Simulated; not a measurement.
# NaScO2: ab initio molecular dynamics

All numbers below come from DFT PBE, scalar-relativistic, plane waves, PAW. Settings: plane waves to 420 eV, k-mesh 3×3×2 (shifted by 0.0, 0.0, 0.5 steps), Fermi–Dirac smearing 0.069 eV. The mesh is coarse. No spin polarisation.

16 atoms, starting at 1.02 times the perfect crystal's volume (space group R-3m, the cell as given, not relaxed at this level); Langevin thermostat at 800 K (friction 0.005 fs⁻¹), fixed cell; 28 steps of 4 fs. The run is short and not equilibrated. The time step is on the long side.

First frame:

```yaml
crystal:
  lattice:
    - [3.18697, -5.51999, 0.00000]
    - [-3.18697, -5.51999, 0.00000]
    - [0.00000, -3.67999, -5.45925]
  atoms:
    - { symbol: Na, position: [0.00000, 0.00000, 0.50000] }
    - { symbol: Na, position: [0.50000, 0.00000, 0.50000] }
    - { symbol: Na, position: [0.00000, 0.50000, 0.50000] }
    - { symbol: Na, position: [0.50000, 0.50000, 0.50000] }
    - { symbol: Sc, position: [0.50000, 0.50000, 0.00000] }
    - { symbol: Sc, position: [0.00000, 0.50000, 0.00000] }
    - { symbol: Sc, position: [0.50000, 0.00000, 0.00000] }
    - { symbol: Sc, position: [0.00000, 0.00000, 0.00000] }
    - { symbol: O, position: [0.76200, 0.76200, 0.21400] }
    - { symbol: O, position: [0.26200, 0.76200, 0.21400] }
    - { symbol: O, position: [0.76200, 0.26200, 0.21400] }
    - { symbol: O, position: [0.26200, 0.26200, 0.21400] }
    - { symbol: O, position: [0.23800, 0.23800, 0.78600] }
    - { symbol: O, position: [0.73800, 0.23800, 0.78600] }
    - { symbol: O, position: [0.23800, 0.73800, 0.78600] }
    - { symbol: O, position: [0.73800, 0.73800, 0.78600] }
```

```
Mean temperature over the second half                                                                                                                                                                                                                                                   : 555 K
Mean pressure over the second half (kinetic part included)                                                                                                                                                                                                                              : 2.0 GPa
Mean potential energy above the perfect crystal (as given, at volume ratio 1; besides heat the difference comes from the volume, 2 % larger, and the crystal's own forces of up to 0.83 eV/Å and pressure of -0.7 GPa; its own run had another smearing, without effect beside its gap) : 48 meV/atom
Mean-square drift of Na from first to last step (mean shift of all atoms removed)                                                                                                                                                                                                       : 0.02 Å²
Mean-square drift of O from first to last step (mean shift of all atoms removed)                                                                                                                                                                                                        : 0.02 Å²
Mean-square drift of Sc from first to last step (mean shift of all atoms removed)                                                                                                                                                                                                       : 0.02 Å²
```

Pair distribution functions g(r), second half of the run, up to half the cell's height:

```csv
r (Å),Na-O,O-Sc
1.85,0.0,0.0
1.95,0.0,0.9
2.05,0.0,7.7
2.15,0.1,9.9
2.25,2.0,4.6
2.35,6.3,1.5
2.45,4.3,0.3
2.55,4.4,0.0
```

Along the run (potential energy from its first value; pressure with the kinetic part):

```csv
t (fs),T (K),ΔE_pot (meV/atom),P (GPa)
0.0,750,0.0,-2.3
4.0,730,-1.5,-1.6
8.0,734,4.6,-0.3
12.0,616,19.1,1.2
16.0,422,37.8,2.4
20.0,349,54.9,3.5
24.0,264,66.8,4.3
28.0,256,71.2,4.6
32.0,305,68.4,4.4
36.0,354,62.3,3.8
40.0,421,56.4,2.9
44.0,484,53.5,1.9
48.0,530,53.6,1.1
52.0,427,56.3,0.4
56.0,422,59.5,0.0
60.0,440,60.0,-0.1
64.0,474,56.5,-0.1
68.0,504,51.9,0.1
72.0,531,48.6,0.6
76.0,542,47.3,1.2
80.0,590,46.4,2.0
84.0,570,45.3,2.6
88.0,554,43.9,3.1
92.0,553,41.5,3.5
96.0,608,37.8,3.7
100.0,625,33.6,3.7
104.0,671,30.7,3.5
108.0,644,32.5,3.1
112.0,591,39.0,2.5
```

Wall times with 16 atoms in the input: PBE single point, 3 s; PBE dynamics run, 95 s. They ran on 4 threads (processor not recorded). Launch command: `dft run input.yaml --threads 4 --pin off --max-ram 5120MiB --backend cpu --events-out ev --progress --plain --runs-dir out`. This isn't a like-for-like benchmark. The program was a development build.
